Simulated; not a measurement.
Input of a run:

File input.yaml:

```yaml
crystal:
  lattice:
    - [0.0, 2.179, 2.179]
    - [2.179, 0.0, 2.179]
    - [2.179, 2.179, 0.0]
  atoms:
    - { symbol: Si, position: [0.0, 0.0, 0.0] }
    - { symbol: C, position: [0.75, 0.75, 0.75] }
hamiltonian:
  xc: r2scan
  pseudopotentials: { kind: paw }
  dispersion: d3bj
kpoints:
  mp_grid: { grid: [10, 10, 10] }
scf:
  occupations: { method: fermi_dirac, width: 0.05 }
output:
  forces: true
  stress: true
relax:
  f_tol: 0.01
  max_steps: 40
  cell: { stress_tol: 0.05 }
```

Potentials or basis: built-in PAW.

Run with:

```bash
$ dft run input.yaml --threads 2 --pin off --max-ram 5120MiB --backend cpu --events-out ev --progress --plain --runs-dir out
```

Task: What does it give for the band gap on the k mesh?

Result: 1.71 eV.

Task: Estimate the relaxed cell.

Result: a = 3.070 Å, b = 3.070 Å, c = 3.070 Å, α = 60.00°, β = 60.00°, γ = 60.00°.

Task: Predict the relaxed volume.

Result: 10.23 Å³/atom.

The path:
```tsv
step	energy change (eV)	largest force (eV/Å)	volume (Å³)
1	0.0000	0.0000	20.69
2	-0.0014	0.0000	20.57
3	-0.0018	0.0000	20.47
4	-0.0017	0.0000	20.47
```

Caveat: the plane-wave basis is chosen anew once the cell has moved, so the energies of steps on either side of that aren't comparable; the PAW data sets come from PBE, with cores solved anew for the run's functional, which leaves a small shift of forces and pressure; the dispersion damping was fitted for another functional or another form of the correction. r2SCAN opens gaps a little over a GGA but as a rule still falls short of measured ones.

The r2SCAN+D3(BJ) cell relaxation behind this (2 atoms in its input) took 4.3 s on 2 threads of Arm Neoverse V1, with a peak memory of 0.34 GiB. The host was shared, so the time is rough. The program was a development build.
